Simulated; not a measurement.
## As2Se (I4_1/amd) under several functionals

Plane-wave DFT with scalar-relativistic PAW potentials. The same structure was relaxed (cell and atoms, symmetry kept) in separate runs at each level. Whether it is the stable form of this composition wasn't checked. No spin polarisation.

Problem. How do the levels LDA, PBE, PBEsol, r2SCAN compare?

Solution.
| level | cutoff (eV) | k mesh | V (Å³/atom) | a (Å) | c (Å) | B0 (GPa) |
| --- | --- | --- | --- | --- | --- | --- |
| LDA | 420 | 8×8×8 | 20.588 | 6.893 | 5.200 | – |
| PBEsol | 420 | 8×8×8 | 20.996 | 6.940 | 5.231 | 74 |
| r2SCAN | 500 | 8×8×8 | 21.586 | 7.028 | 5.244 | 73 |
| PBE | 420 | 8×8×8 | 22.051 | 7.080 | 5.279 | 66 |

The usual order of volumes, LDA < PBEsol < PBE, holds here (20.588, 20.996, 22.051 Å³/atom). As a rule LDA overbinds; PBEsol, built on the gradient expansion of slowly varying densities, lies between LDA and PBE; PBE's stronger gradient term for exchange weakens bonds. r2SCAN lies 2.1 % under PBE in volume. B0 goes from 73.9 to 65.7 GPa as the volume grows by 5.0 %; on one curve with B' = 4.0 the volume alone, B ∝ V^(−B'), would give 60.9 GPa, and the rest of the difference is the functional's own stiffness.

Time and hardware: 16 of the runs behind this (inputs of 6 atoms) took 77 s to 5.4 min of wall time each (median 2.2 min), on one thread of various AMD EPYC and Intel Xeon processors. The hosts were shared, and the program was a development build.
